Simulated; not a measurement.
# InTe: the cost of one run

Method: DFT, at the level named in each step.

### Step 1. The system as given

The structure is cubic, space group Pm-3m (No. 221). The conventional cell has a = 3.610 Å, b = 3.610 Å, c = 3.610 Å, α = 90.00°, β = 90.00°, γ = 90.00°. Around In (site symmetry m-3m) lie 8 Te at 3.13 Å. Around Te (site symmetry m-3m) lie 8 In at 3.13 Å.

Structure file:

```cif
data_structure
_symmetry_space_group_name_H-M 'P 1'
_symmetry_Int_Tables_number 1
_cell_length_a 3.6100
_cell_length_b 3.6100
_cell_length_c 3.6100
_cell_angle_alpha 90.000
_cell_angle_beta 90.000
_cell_angle_gamma 90.000
_cell_volume 47.05
loop_
_atom_site_label
_atom_site_type_symbol
_atom_site_fract_x
_atom_site_fract_y
_atom_site_fract_z
_atom_site_occupancy
In1 In 0.00000 0.00000 0.00000 1
Te1 Te 0.50000 0.50000 0.50000 1
```

The geometry is a database entry used as it stands. It may stem from high pressure or temperature, or be incomplete, so it serves as a test cell.

Atoms are numbered in the order of the input: In1, Te2.

### Step 2. No relativity, LAPW

File input.yaml:

```yaml
crystal:
  lattice:
    - [3.61, 0.0, 0.0]
    - [0.0, 3.61, 0.0]
    - [0.0, 0.0, 3.61]
  atoms:
    - { symbol: In, position: [0.0, 0.0, 0.0] }
    - { symbol: Te, position: [0.5, 0.5, 0.5] }
kpoints:
  mp_grid: { grid: [10, 10, 10] }
  band_path:
    path:
      - [0.0, 0.0, 0.0]
      - [0.0, 0.5, 0.0]
      - [0.5, 0.5, 0.0]
      - [0.0, 0.0, 0.0]
      - [0.5, 0.5, 0.5]
      - [0.0, 0.5, 0.0]
      - [0.5, 0.5, 0.5]
      - [0.5, 0.5, 0.0]
    npoints: 5
scf:
  occupations: { method: fermi_dirac, width: 0.05 }
hamiltonian:
  xc: pbe
  pseudopotentials:
    kind: all_electron
    lapw: { basis_error: 0.001 }
    relativity: none
output:
  forces: true
  stress: true
  eigenvalues: true
```

Run with:

```sh
$ dft run input.yaml --threads 1 --pin off --max-ram 2048MiB --backend cpu --events-out ev --progress --plain --runs-dir out
```

Q: Estimate wall time and peak memory on 1 thread of Intel Xeon Platinum 8375C at 2.90GHz (Ice Lake), shared host.

About 25 s, with a peak of 0.41 GiB.
